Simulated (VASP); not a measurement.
# TlBr (Pm-3m) in VASP: further runs

Runs on TlBr. Level: PBE. Tasks: single point.

Program: VASP 6.6.1. These are calculated values, not measurements. Logs are shortened: lines on timing, memory, paths and dates and some standing lists are left out, and cuts for length are marked.

### Step 1. Starting point

The structure is cubic, space group Pm-3m (No. 221). The conventional cell has a = 3.980 Å, b = 3.980 Å, c = 3.980 Å, α = 90.00°, β = 90.00°, γ = 90.00°. Tl (site symmetry m-3m) has 8 Br at 3.45 Å as nearest neighbours. Br (site symmetry m-3m) has 8 Tl at 3.45 Å as nearest neighbours.

### Step 2. Single point, PBE

Contents of INCAR:

```
SYSTEM = TlBr
PREC = Accurate ; ENCUT = 450
EDIFF = 1E-7 ; ISMEAR = 0
SIGMA = 0.02 ; LREAL = .False.
LASPH = .True. ; NELM = 60
ALGO = Normal ; ISIF = 2
LWAVE = .False. ; LCHARG = .True.
GGA = PE ; LELF = .True.
LVHAR = .True. ; NBANDS = 18
```

Contents of KPOINTS:

```
regular mesh
0
Gamma
  3 3 3
  0 0 0
```

Contents of POSCAR:

```
TlBr
1.0
    3.9800000000      0.0000000000      0.0000000000
    0.0000000000      3.9800000000      0.0000000000
    0.0000000000      0.0000000000      3.9800000000
Tl Br
1 1
Direct
    0.0000000000      0.0000000000      0.0000000000
    0.5000000000      0.5000000000      0.5000000000
```

Potentials or basis: VASP PAW PBE potentials, release 64 (Tl_d_GW, Br_GW).

Run with:

```
cat potpaw_PBE.64/Tl_d_GW/POTCAR potpaw_PBE.64/Br_GW/POTCAR > POTCAR
mpirun -np 1 vasp_std > vasp.out
```

OUTCAR:

```text
SYSTEM = TlBr
   PREC = Accurate
   ENCUT = 450
   EDIFF = 1E-7
   ISMEAR = 0
   LREAL = .False.
   LASPH = .True.
   NELM = 60
   ISIF = 2
   GGA = PE

 ion  position               nearest neighbor table
   1  0.000  0.000  0.000-
   2  0.500  0.500  0.500-

  LATTYP: Found a simple cubic cell.
 ALAT       =     3.9800000000

  Lattice vectors:

 A1 = (   3.9800000000,   0.0000000000,   0.0000000000)
 A2 = (   0.0000000000,   3.9800000000,   0.0000000000)
 A3 = (   0.0000000000,   0.0000000000,   3.9800000000)

Analysis of symmetry for initial positions (statically):
=====================================================================
 Subroutine PRICEL returns:
 Original cell was already a primitive cell.

 Routine SETGRP: Setting up the symmetry group for a
 simple cubic supercell.

 Subroutine GETGRP returns: Found 48 space group operations
 (whereof 48 operations were pure point group operations)
 out of a pool of 48 trial point group operations.

The static configuration has the point symmetry O_h .

Analysis of symmetry for dynamics (positions and initial velocities):
=====================================================================
 Subroutine PRICEL returns:
 Original cell was already a primitive cell.

 Routine SETGRP: Setting up the symmetry group for a
 simple cubic supercell.

 Subroutine GETGRP returns: Found 48 space group operations
 (whereof 48 operations were pure point group operations)
 out of a pool of 48 trial point group operations.

The dynamic configuration has the point symmetry O_h .

 Subroutine INISYM returns: Found 48 space group operations
 (whereof 48 operations are pure point group operations),
 and found     1 'primitive' translations

----------------------------------------------------------------------------------------

                                     Primitive cell

  volume of cell :      63.0448

  direct lattice vectors                    reciprocal lattice vectors
     3.980000000  0.000000000  0.000000000     0.251256281  0.000000000  0.000000000
     0.000000000  3.980000000  0.000000000     0.000000000  0.251256281  0.000000000
     0.000000000  0.000000000  3.980000000     0.000000000  0.000000000  0.251256281

  length of vectors
     3.980000000  3.980000000  3.980000000     0.251256281  0.251256281  0.251256281

  position of ions in fractional coordinates (direct lattice)
     0.000000000  0.000000000  0.000000000
     0.500000000  0.500000000  0.500000000

  ion indices of the primitive-cell ions
   primitive index   ion index
                 1           1
                 2           2

----------------------------------------------------------------------------------------

 KPOINTS: regular mesh

Automatic generation of k-mesh.
 Grid dimensions read from file:
 generate k-points for:    3    3    3

 Generating k-lattice:

  Cartesian coordinates                     Fractional coordinates (reciprocal lattice)
     0.083752094  0.000000000  0.000000000     0.333333333  0.000000000  0.000000000
     0.000000000  0.083752094  0.000000000     0.000000000  0.333333333  0.000000000
     0.000000000  0.000000000  0.083752094     0.000000000  0.000000000  0.333333333

  Length of vectors
     0.083752094  0.083752094  0.083752094

  Shift w.r.t. Gamma in fractional coordinates (k-lattice)
     0.000000000  0.000000000  0.000000000

 Subroutine IBZKPT returns following result:
 ===========================================

 Found      4 irreducible k-points:

 Following reciprocal coordinates:
            Coordinates               Weight
  0.000000  0.000000  0.000000      1.000000
  0.333333  0.000000  0.000000      6.000000
  0.333333  0.333333  0.000000     12.000000
  0.333333  0.333333  0.333333      8.000000
   k-points           NKPTS =      4   k-points in BZ     NKDIM =      4   number of bands    NBANDS=     18
   number of dos      NEDOS =    301   number of ions     NIONS =      2
   total plane-waves  NPLWV =  21952
   dimension x,y,z NGX =    28 NGY =   28 NGZ =   28
   dimension x,y,z NGXF=    56 NGYF=   56 NGZF=   56
   ions per type =               1   1
   NGX,Y,Z   is equivalent  to a cutoff of  11.70, 11.70, 11.70 a.u.
   NGXF,Y,Z  is equivalent  to a cutoff of  23.39, 23.39, 23.39 a.u.
 SYSTEM =  TlBr
   PREC   = accura    normal or accurate (medium, high low for compatibility)
   ISTART =      0    job   : 0-new  1-cont  2-samecut
   ICHARG =      2    charge: 1-file 2-atom 10-const
   ISPIN  =      1    spin polarized calculation?
   LNONCOLLINEAR =      F non collinear calculations
   LSORBIT =      F    spin-orbit coupling
   LASPH  =      T    aspherical Exc in radial PAW
   ENCUT  =  450.0 eV  33.07 Ry    5.75 a.u.   6.88  6.88  6.88*2*pi/ulx,y,z
   NELM   =     60;   NELMIN=  2; NELMDL= -5     # of ELM steps
   EDIFF  = 0.1E-06   stopping-criterion for ELM
   LREAL  =      F    real-space projection
   EDIFFG = 0.1E-05   stopping-criterion for IOM
   NSW    =      0    number of steps for IOM
   IBRION =     -1    ionic relax: 0-MD 1-quasi-New 2-CG
   NFREE  =      0    steps in history (QN), initial steepest desc. (CG)
   ISIF   =      2    stress and relaxation
   ISYM   =      2    0-nonsym 1-usesym 2-fastsym
   POTIM  = 0.5000    time-step for ionic-motion
   TEBEG  =    0.0;   TEEND  =   0.0 temperature during run
   PSTRESS=    0.0 pullay stress
   NELECT =      22.0000    total number of electrons
   NUPDOWN=      -1.0000    fix difference up-down
   EMIN   =  10.00;   EMAX   =-10.00  energy-range for DOS
   EFERMI =   0.00;   METHOD = LEGACY
   ISMEAR =     0;   SIGMA  =   0.02  broadening in eV -4-tet -1-fermi 0-gaus
   EFERMI_NEDOS =   21; number of points for ismear=-14 and -15
   IALGO  =     38    algorithm
   IMIX   =      4    mixing-type and parameters
     AMIX     =   0.40;   BMIX     =  1.00
     AMIX_MAG =   1.60;   BMIX_MAG =  1.00
  volume/ion in A,a.u.               =      31.52       212.72
  Fermi-wavevector in a.u.,A,eV,Ry     =   1.152566  2.178035 18.074108  1.328409
  Thomas-Fermi vector in A             =   2.289217
   LORBIT       =      0    0 simple, 1 ext, 2 COOP (PROOUT), +10 PAW based schemes
   GGA     = PE    functional components
   LHFCALC =     F    Hartree Fock is set to
   AEXX    =    0.0000 exact exchange contribution
   IVDW    =     0    specifies the selected vdW correction
   LEPSILON=     F    determine dielectric tensor
   LRPA    =     F    only Hartree local field effects (RPA)
 non-spin polarized calculation
 Gauss-broadening in eV      SIGMA  =   0.02
  energy-cutoff  :      450.00
  volume of cell :       63.04
 maximum number of plane-waves:      1385
 NGX is ok and might be reduce to    28
   NGX = 13   NGY = 13   NGZ = 13

 number of electron      22.0000002 magnetization

 Free energy of the ion-electron system (eV)
  ---------------------------------------------------
  ext. energy  EPLUGINS =         0.00000000
  ---------------------------------------------------
  free energy    TOTEN  =        -5.52430919 eV

  energy without entropy =       -5.52430919  energy(sigma->0) =       -5.52430919

 E-fermi :   0.4846     XC(G=0):  -9.0332

 val. band max:        0.2786923607   @ k =   0.3333   0.0000   0.0000
 cond. band min:       3.9134486156   @ k =   0.3333   0.0000   0.0000
 fundamental gap:      3.6347562549
 Fermi energy:         0.4846335649

 k-point     1 :       0.0000    0.0000    0.0000
  band No.  band energies     occupation
      1    -124.5238      2.00000
      2     -12.8630      2.00000
      3      -9.2440      2.00000
      4      -9.2440      2.00000
      5      -9.0675      2.00000
      6      -9.0675      2.00000
      7      -9.0675      2.00000
      8      -3.7836      2.00000
      9      -0.4312      2.00000
     10      -0.4312      2.00000
     11      -0.4312      2.00000
     12       7.8851      0.00000
     13       7.8851      0.00000
     14       8.0952      0.00000
     15       8.0952      0.00000
     16       8.0952      0.00000
     17      12.0141      0.00000
     18      14.3022      0.00000

 k-point     2 :       0.3333    0.0000    0.0000
  band No.  band energies     occupation
      1    -124.5236      2.00000
      2     -12.6886      2.00000
      3      -9.2363      2.00000
      4      -9.1476      2.00000
      5      -9.1128      2.00000
      6      -9.1128      2.00000
      7      -9.0634      2.00000
      8      -4.4548      2.00000
      9      -0.0673      2.00000
     10      -0.0673      2.00000
     11       0.2787      2.00000
     12       3.9134      0.00000
     13       6.9930      0.00000
     14       6.9930      0.00000
     15       8.5178      0.00000
     16      11.7182      0.00000
     17      12.1040      0.00000
     18      14.3847      0.00000

 k-point     3 :       0.3333    0.3333    0.0000
  band No.  band energies     occupation
      1    -124.5238      2.00000
      2     -12.5794      2.00000
      3      -9.1885      2.00000
      4      -9.1045      2.00000
      5      -9.0999      2.00000
      6      -9.0958      2.00000
      7      -9.0781      2.00000
      8      -3.9068      2.00000
      9      -1.6980      2.00000
     10      -0.1789      2.00000
     11       0.0803      2.00000
     12       4.5726      0.00000
     13       6.0076      0.00000
     14       7.4985      0.00000
     15       9.6000      0.00000
     16      11.5618      0.00000
     17      11.7554      0.00000
     18      13.2648      0.00000

 k-point     4 :       0.3333    0.3333    0.3333
  band No.  band energies     occupation
      1    -124.5240      2.00000
      2     -12.4598      2.00000
      3      -9.1628      2.00000
      4      -9.1628      2.00000
      5      -9.1012      2.00000
      6      -9.0729      2.00000
      7      -9.0729      2.00000
      8      -3.2154      2.00000
      9      -1.0819      2.00000
     10      -1.0819      2.00000
     11      -0.5291      2.00000
     12       4.1951      0.00000
     13       4.1951      0.00000
     14       5.6004      0.00000
     15      11.0909      0.00000
     16      11.9355      0.00000
     17      11.9355      0.00000
     18      15.8563      0.00000

------------------------ aborting loop because EDIFF is reached ----------------------------------------

  FORCE on cell =-STRESS in cart. coord.  units (eV):
  Direction    XX          YY          ZZ          XY          YZ          ZX
  --------------------------------------------------------------------------------------
  -------------------------------------------------------------------------------------
  Total        0.3771059      0.3771059      0.3771059      0.0000000      0.0000000      0.0000000
  in kB        9.5835118      9.5835118      9.5835118      0.0000000      0.0000000      0.0000000
  external PRESSURE =       9.5835118 kB  Pullay stress =       0.0000000 kB

 VOLUME and BASIS-vectors are now :
 -----------------------------------------------------------------------------
  energy-cutoff  :      450.00
  volume of cell :       63.04
      direct lattice vectors                 reciprocal lattice vectors
     3.980000000  0.000000000  0.000000000     0.251256281  0.000000000  0.000000000
     0.000000000  3.980000000  0.000000000     0.000000000  0.251256281  0.000000000
     0.000000000  0.000000000  3.980000000     0.000000000  0.000000000  0.251256281

 POSITION                                       TOTAL-FORCE (eV/Angst)
 -----------------------------------------------------------------------------------
      0.00000      0.00000      0.00000         0.000000      0.000000      0.000000
      1.99000      1.99000      1.99000         0.000000      0.000000      0.000000
 -----------------------------------------------------------------------------------
    total drift:                               -0.000000      0.000000      0.000000

  FREE ENERGIE OF THE ION-ELECTRON SYSTEM (eV)
  ---------------------------------------------------
  free  energy   TOTEN  =        -5.5243091867 eV

  energy  without entropy=       -5.5243091867  energy(sigma->0) =       -5.52430919
```

Run time: 9.1 s. Hardware: 1 thread of Intel Xeon Platinum 8259CL at 2.50GHz (Skylake/Cascade Lake), shared host; peak memory 0.16 GiB.

Results:

```yaml
Free_energy: -5.5243 eV
Pressure: 1.0 GPa
Band_gap_on_the_k_mesh: 3.63 eV, direct
```

Caveat: the k mesh is coarse (spacing up to 0.53 Å⁻¹), so the values aren't converged; spin-orbit coupling is left out, which as a rule narrows the gap of such compounds by several tenths of an eV; an odd mesh through Γ misses points on the zone boundary, where band edges often lie.

### Step 3. Single point, PBE

Contents of INCAR:

```
PREC = Accurate
ENCUT = 500
EDIFF = 1E-7
ISMEAR = 0
SIGMA = 0.02
LREAL = F
LASPH = T
NELM = 80
ALGO = Fast
ISIF = 2
LWAVE = F
LCHARG = T
GGA = PE
LELF = T
LVHAR = T
```

Contents of KPOINTS:

```
Automatic mesh
0
Gamma
  4 4 4
```

POSCAR is that of step 2.

Potentials or basis: VASP PAW PBE potentials, release 64 (Tl_d_GW, Br_GW).

Run with:

```
cat potpaw_PBE.64/Tl_d_GW/POTCAR potpaw_PBE.64/Br_GW/POTCAR > POTCAR
mpirun -np 1 vasp_std > vasp.out
```

Run time: 8.4 s. Hardware: 1 thread of Intel Xeon 6975P-C (Granite Rapids), shared host; peak memory 0.17 GiB.

The run converged. Its results:

```yaml
Free_energy: -5.5210 eV
Pressure: 1.2 GPa
Band_gap_on_the_k_mesh: 1.85 eV, direct
```

Levels at points of the mesh, in eV from the valence-band top:
```csv
k point,band 9,band 10,band 11,band 12,band 13,band 14
"(0.00, 0.00, 0.00)",-1.30,-1.30,-1.30,7.01,7.01,7.22
"(0.50, 0.00, 0.00)",-0.80,-0.80,0.00,1.85,5.76,5.76
"(0.50, 0.50, 0.00)",-2.93,-2.93,-0.71,4.87,4.87,7.38
"(0.50, 0.50, 0.50)",-1.92,-1.92,-1.92,2.14,2.14,2.14
```

Caveat: spin-orbit coupling is left out, which as a rule narrows the gap of such compounds by several tenths of an eV.

### Step 4. Single point, PBE

Contents of INCAR:

```
SYSTEM = TlBr
ALGO = Normal ; EDIFF = 1E-6
ENCUT = 350 ; GGA = PE
ISIF = 2 ; ISMEAR = 0
LASPH = .TRUE. ; LCHARG = .TRUE.
LELF = .TRUE. ; LREAL = .FALSE.
LVHAR = .TRUE. ; LWAVE = .FALSE.
NELM = 60 ; PREC = Accurate
SIGMA = 0.02
```

Contents of KPOINTS:

```
k-points
0
G
  3 3 3
  0 0 0
```

POSCAR is that of step 3.

Run with:

```
cat potpaw_PBE.64/Tl_d_GW/POTCAR potpaw_PBE.64/Br_GW/POTCAR > POTCAR
mpirun -np 1 vasp_std > vasp.out
```

Run time: 3.5 s. Hardware: 1 thread of AMD EPYC 9R45 (Zen 5), shared host; peak memory 0.11 GiB.

Results (log left out):

```yaml
Free_energy: -5.5197 eV
Pressure: 0.6 GPa
Band_gap_on_the_k_mesh: 3.63 eV, direct
```

Levels at points of the mesh, in eV from the valence-band top:
| k point | band 7 | band 8 | band 9 | band 10 | band 11 | band 12 | band 13 | band 14 | band 15 |
| --- | --- | --- | --- | --- | --- | --- | --- | --- | --- |
| (0.00, 0.00, 0.00) | -9.34 | -4.06 | -0.71 | -0.71 | -0.71 | 7.61 | 7.61 | 7.82 | 7.82 |

Caveat: the k mesh is coarse (spacing up to 0.53 Å⁻¹), so the values aren't converged; spin-orbit coupling is left out, which as a rule narrows the gap of such compounds by several tenths of an eV; an odd mesh through Γ misses points on the zone boundary, where band edges often lie.

(Part 1 of 2 ends here.)
